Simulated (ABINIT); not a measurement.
# NbAl3 (I4/mmm) in ABINIT: further runs

Aim: see how the results for NbAl3 move with the level of theory and the settings. Levels: PBE, PBE+D3, PBE+D3(BJ). Tasks: relaxation of cell and atoms.

Everything below comes from runs of ABINIT 10.8.3 (patched build). Logs are shortened: lines on timing, memory, paths and dates and some standing lists are left out, and cuts for length are marked. The log counts tension as positive stress, the text compression.

## 1. The structure

Symmetry: I4/mmm, No. 139, tetragonal system. The conventional cell has a = 3.834 Å, b = 3.834 Å, c = 8.585 Å, α = 90.00°, β = 90.00°, γ = 90.00°. Nb (site symmetry 4/mmm) has 12 Al at 2.71 to 2.88 Å as nearest neighbours. Al (site symmetry -4m2) has 8 Al at 2.71 to 2.88 Å and 4 Nb at 2.88 Å as nearest neighbours. Al (site symmetry 4/mmm) has 4 Nb at 2.71 Å and 8 Al at 2.88 Å as nearest neighbours.

The cell comes from a database or a generator and needn't be the stable form of this composition.

## 2. Relaxation of cell and atoms, PBE

Input file run.py:

```python
import json, os
import numpy as np
from ase.optimize import BFGS
from ase.filters import FrechetCellFilter
from ase.units import GPa
from ase.calculators.abinit import Abinit, AbinitProfile
from ase import Atoms

atoms = Atoms(['Nb', 'Al', 'Al', 'Al'],
              cell=[[-1.9169829227, 1.9169829227, 4.2924503537], [1.9169829227, -1.9169829227, 4.2924503537], [1.9169829227, 1.9169829227, -4.2924503537]],
              scaled_positions=[[0.0, 0.0, 0.0], [0.25, 0.75, 0.5], [0.75, 0.25, 0.5], [0.5, 0.5, 0.0]],
              pbc=True)

profile = AbinitProfile(command='abinit', pp_paths=[os.path.abspath('pseudos')])
params = dict(
    pps='pawxml', xc='PBE',
    chksymtnons=0,
    tolsym=1e-05,
    ecut=435.3822,
    pawecutdg=870.7644,
    pawxcdev=0,
    kptopt=1,
    ngkpt=[6, 6, 6],
    nshiftk=1,
    shiftk=[0.0, 0.0, 0.0],
    ixc=11,
    nband=15,
    occopt=3,
    tsmear=0.05,
    nstep=100,
    tolvrs=1e-09,
    prtwf=0,
    prtden=0,
    ecutsm=0.5,
)

atoms.calc = Abinit(profile=profile, directory='run', **params)
opt = BFGS(FrechetCellFilter(atoms), trajectory='opt.traj')
converged = opt.run(fmax=0.05, steps=30)
print('converged', converged)
print('cell (A)', np.round(atoms.cell[:], 5).tolist())
energy = atoms.get_potential_energy()
forces = atoms.get_forces()
stress = atoms.get_stress()
print(f'energy {energy:.6f} eV')
print('forces (eV/A)')
print(np.round(forces, 5))
print('stress (GPa, Voigt, tension positive)', np.round(stress / GPa, 4))
json.dump(dict(energy=energy, forces=forces.tolist(), stress=stress.tolist(), cell=atoms.cell.tolist(), frac=atoms.get_scaled_positions(wrap=False).tolist()), open('results.json', 'w'))
```

Potentials or basis: JTH PAW PBE v2.0.

On the command line:

```
$ python run.py
```

Standard output:

```text
Step          Energy          fmax
BFGS:    0    -1739.017258        0.188337
BFGS:    1    -1739.019074        0.161705
BFGS:    2    -1739.022654        0.007179
converged True
cell (A) [[-1.92623, 1.92623, 4.31314], [1.92623, -1.92623, 4.31314], [1.92623, 1.92623, -4.31314]]
energy -1739.022654 eV
forces (eV/A)
[[-0. -0. -0.]
 [-0.  0.  0.]
 [ 0. -0. -0.]
 [-0. -0. -0.]]
stress (GPa, Voigt, tension positive) [ 0.0104  0.0104 -0.0719  0.      0.      0.    ]
```

abinit.in:

```text
chksymtnons 0
ecut 435.3822 eV
ecutsm 0.5
ixc 11
kptopt 1
natom 4
nband 15
ngkpt
6 6 6
nshiftk 1
nsppol 1
nstep 100
occopt 3
pawecutdg 870.7644 eV
pawxcdev 0
prtden 0
prtwf 0
shiftk
0.0 0.0 0.0
tolsym 1e-05
tolvrs 1e-09
tsmear 0.05 eV
#Definition of the unit cell
acell
1.00000000000000 1.00000000000000 1.00000000000000 Angstrom
rprim
-1.92622905730957 1.92622905730957 4.31313858199387
1.92622905730957 -1.92622905730957 4.31313858199387
1.92622905730957 1.92622905730957 -4.31313858199387
chkprim 0 # Allow non-primitive cells
#Definition of the atom types
ntypat 2
znucl 13 41
#Enumerate different atomic species
typat
 2 1 1 1
pseudos "./pseudos/Al.GGA_PBE-JTH.xml,
./pseudos/Nb.GGA_PBE-JTH.xml"
#Definition of the atoms
xcart
0.00000000000000 0.00000000000000 0.00000000000000
3.64004537394412 -0.00000000000000 4.07532533137453
0.00000000000000 3.64004537394412 4.07532533137453
-0.00000000000000 -0.00000000000000 8.15065066274905
chkexit 1 # abinit.exit file in the running directory terminates after the current SCF
```

abinit.abo:

```text
.Version 10.8.3 of ABINIT
 Symmetries : space group I4/m m m (#139); Bravais tI (body-center tetrag.)
================================================================================
 Values of the parameters that define the memory need of the present run
     intxc =       0    ionmov =       0      iscf =      17    lmnmax =      18
     lnmax =       6     mgfft =      36  mpssoang =       3    mqgrid =    3001
     natom =       4  nloc_mem =       2    nspden =       1   nspinor =       1
    nsppol =       1      nsym =      16    n1xccc =       1    ntypat =       2
    occopt =       3   xclevel =       2
       mpw =        1339          nfft =       46656          nkpt =          30
 PAW method is used; the additional fine FFT grid is defined by:
   mgfftf=        50    nfftf =    125000
================================================================================
================================================================================

--------------------------------------------------------------------------------
------------- Echo of variables that govern the present computation ------------
--------------------------------------------------------------------------------
 -outvars: echo values of preprocessed input variables --------
            acell      1.8897261259E+00  1.8897261259E+00  1.8897261259E+00 Bohr
              amu      2.69815390E+01  9.29063800E+01
          chkexit           1
          chkprim           0
      chksymtnons           0
             ecut      1.60000007E+01 Hartree
           ecutsm      5.00000000E-01 Hartree
              ixc          11
         kptrlatt        6    0    0      0    6    0      0    0    6
          kptrlen      4.36805445E+01
            natom           4
            nband          15
            ngfft          36      36      36
          ngfftdg          50      50      50
             nkpt          30
            nstep         100
             nsym          16
           ntypat           2
           occopt           3
        pawecutdg      3.20000015E+01 Hartree
         pawxcdev           0
[... 200 lines left out ...]
Ewald energy        : -4.78836893853703E+01
psp_core            :  2.39526367299499E-01
local_psp           : -5.47215077562953E+01
PAW spherical_terms :  1.65541940084419E+01
internal            : -6.39077840950113E+01
'-kT*entropy'       : -1.19683621945362E-04
total_energy        : -6.39079037786332E+01
total_energy_eV     : -1.73902265389138E+03
...

--- !EnergyTermsDC
iteration_state     : {dtset: 1, }
comment             : '"Double-counting" decomposition of free energy'
band_energy         : -3.96210491534093E+00
Ewald energy        : -4.78836893853703E+01
psp_core            :  2.39526367299499E-01
xc_dc               : -1.47848560525524E+01
PAW spherical_terms :  2.48331935425177E+00
internal            : -6.39078046317124E+01
'-kT*entropy'       : -1.19683621945362E-04
total_energy_dc     : -6.39079243153343E+01
total_energy_dc_eV  : -1.73902321272348E+03
...

--- !EnergyTermsWithPAWCore
iteration_state     : {dtset: 1, }
comment             : 'Components of total free energy, including PAW core contributions'
Total energy        : -4.54851398965099E+03
Total energy DC     : -4.54851401018769E+03
Total energy (eV)   : -1.23771371017641E+05
Total energy DC (eV): -1.23771371576473E+05
...

 Cartesian components of stress tensor (hartree/bohr^3)
  sigma(1 1)=  3.52599857E-07  sigma(3 2)=  0.00000000E+00
  sigma(2 2)=  3.52599857E-07  sigma(3 1)=  0.00000000E+00
  sigma(3 3)= -2.44302243E-06  sigma(2 1)=  0.00000000E+00

-Cartesian components of stress tensor (GPa)         [Pressure=  1.7043E-02 GPa]
- sigma(1 1)=  1.03738460E-02  sigma(3 2)=  0.00000000E+00
- sigma(2 2)=  1.03738460E-02  sigma(3 1)=  0.00000000E+00
- sigma(3 3)= -7.18762014E-02  sigma(2 1)=  0.00000000E+00

== END DATASET(S) ==============================================================
================================================================================

 -outvars: echo values of variables after computation  --------
            acell      1.8897261259E+00  1.8897261259E+00  1.8897261259E+00 Bohr
           etotal     -6.3907924315E+01
            fcart     -2.1671732744E-31 -0.0000000000E+00 -9.6785022182E-32
                      -1.0185714390E-29  3.4674772390E-30  3.1939057320E-30
                       1.0619149044E-29 -3.4674772390E-30 -3.0003356876E-30
                      -2.1671732744E-31 -0.0000000000E+00 -9.6785022182E-32
            rprim     -1.9262290573E+00  1.9262290573E+00  4.3131385820E+00
                       1.9262290573E+00 -1.9262290573E+00  4.3131385820E+00
                       1.9262290573E+00  1.9262290573E+00 -4.3131385820E+00
           strten      3.5259985750E-07  3.5259985750E-07 -2.4430224312E-06
                       0.0000000000E+00  0.0000000000E+00  0.0000000000E+00
           xangst      0.0000000000E+00  0.0000000000E+00  0.0000000000E+00
                       1.9262290573E+00 -1.3864844894E-16  2.1565692910E+00
                      -2.1147504288E-17  1.9262290573E+00  2.1565692910E+00
                       0.0000000000E+00  0.0000000000E+00  4.3131385820E+00
             xred      0.0000000000E+00  0.0000000000E+00  0.0000000000E+00
                       2.5000000000E-01  7.5000000000E-01  5.0000000000E-01
                       7.5000000000E-01  2.5000000000E-01  5.0000000000E-01
                       5.0000000000E-01  5.0000000000E-01  0.0000000000E+00
 Calculation completed.
```

Run time: 87 s. Hardware: 1 thread of Arm Neoverse V1, shared host; peak memory 0.13 GiB.

What came out:

* Free energy: -1739.0232 eV
* Relaxed volume: 16.00 Å³/atom
* Relaxed cell: a = 5.101 Å, b = 5.101 Å, c = 5.101 Å, α = 135.63°, β = 135.63°, γ = 64.55°
* Space group after relaxing (to 0.05 Å): I4/mmm (No. 139)
* Energy gained by relaxing: 1.3 meV/atom
* Ionic steps: 3
* Pressure after relaxing: 0.0 GPa
* Band gap on the k mesh: none (metal or under the smearing width)
* Valence electrons inside the program's atomic spheres: Nb 10.22; Al 0.77, 0.79

The path:
```csv
step,energy change (eV),largest force (eV/Å),pressure (GPa),volume (Å³)
1,0.0000,0.0000,1.91,63.10
2,-0.0018,0.0000,1.64,63.22
3,-0.0054,0.0000,0.02,64.01
```

Final structure:
```xyz
4
Lattice="-1.9262 1.9262 4.3131 1.9262 -1.9262 4.3131 1.9262 1.9262 -4.3131" Properties=species:S:1:pos:R:3 pbc="T T T"
Nb    0.0000    0.0000    0.0000
Al    1.9262    0.0000    2.1566
Al    0.0000    1.9262    2.1566
Al    0.0000    0.0000    4.3131
```

Caveat: the k mesh is coarse (spacing up to 0.39 Å⁻¹), so the values aren't converged; the log and the count of SCF iterations are those of the last ABINIT call alone.

[end of part 1 of 2]
